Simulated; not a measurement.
The system is BaCo2As2.

```
Ba As Co
1.0
    -2.00097    2.00097    6.19561
     2.00097   -2.00097    6.19561
     2.00097    2.00097   -6.19561
Ba As Co
1 2 2
Cartesian
  0.0000 0.0000 0.0000
  0.0000 0.0000 4.2492
  0.0000 0.0000 8.1420
  2.0010 0.0000 3.0978
  0.0000 2.0010 3.0978
```

The cell is a database's computed one.

| Property | Result |
| --- | --- |
| Program | unnamed code |
| Task | relaxation of cell and atoms |
| Functional | RPBE |
| Dispersion | D4 |
| Potentials or basis | built-in PAW |
| Cutoff | 420 eV (not typed: the program's choice for these potentials) |
| k mesh | 9 × 9 × 9 |
| Occupations | fermi-dirac, width 0.05 eV |
| Spin | collinear spin, ferromagnetic start |
| Starting moments | [0.0, 0.0, 0.0, 2.0, 2.0] μB |

At the start: volume 19.85 Å³/atom.

How do energy, volume and symmetry change on relaxing?

It ends after 13 steps and the volume is 18.86 Å³/atom (-5.0 %); space group I4/mmm (No. 139, to 0.05 Å); moment 0.08 μB per cell.

The path:
```
step  energy change (eV)  largest force (eV/Å)  volume (Å³)
   1              0.0000                0.5763        99.23
   2             -0.0581                0.0545        94.33
   3             -0.0692                0.0287        95.37
   4             -0.0755                0.0150        95.61
   5             -0.0768                0.0012        95.36
   6             -0.0773                0.0070        94.95
   7             -0.0763                0.0070        94.95
   8             -0.0763                0.0061        94.90
   9             -0.0770                0.0102        94.35
  10             -0.0765                0.0057        94.74
  11             -0.0769                0.0048        94.54
  12             -0.0770                0.0078        94.31
  13             -0.0769                0.0079        94.31
```

Final structure:
```
Ba As Co
1.0
    -1.91186    1.91186    6.45033
     1.91186   -1.91186    6.45033
     1.91186    1.91186   -6.45033
Ba As Co
1 2 2
Direct
  0.00000 0.00000 0.00000
  0.35111 0.35111 0.00000
  0.64889 0.64889 0.00000
  0.25000 0.75000 0.50000
  0.75000 0.25000 0.50000
```

Caveat: the plane-wave basis is chosen anew once the cell has moved, so the energies of steps on either side of that aren't comparable; the PAW data sets come from PBE, with cores solved anew for the run's functional, which leaves a small shift of forces and pressure; the starting moments weren't kept.

Time and hardware: the RPBE+D4 cell relaxation behind this (5 atoms in its input) took 4.2 min (wall time) on 2 threads of Intel Xeon Platinum 8488C (Sapphire Rapids), with a peak memory of 0.85 GiB. Command: `dft run input.yaml --threads 2 --pin off --max-ram 5632MiB --backend cpu --events-out ev --progress --plain --runs-dir out`. The host was shared with other jobs. The program was a development build.
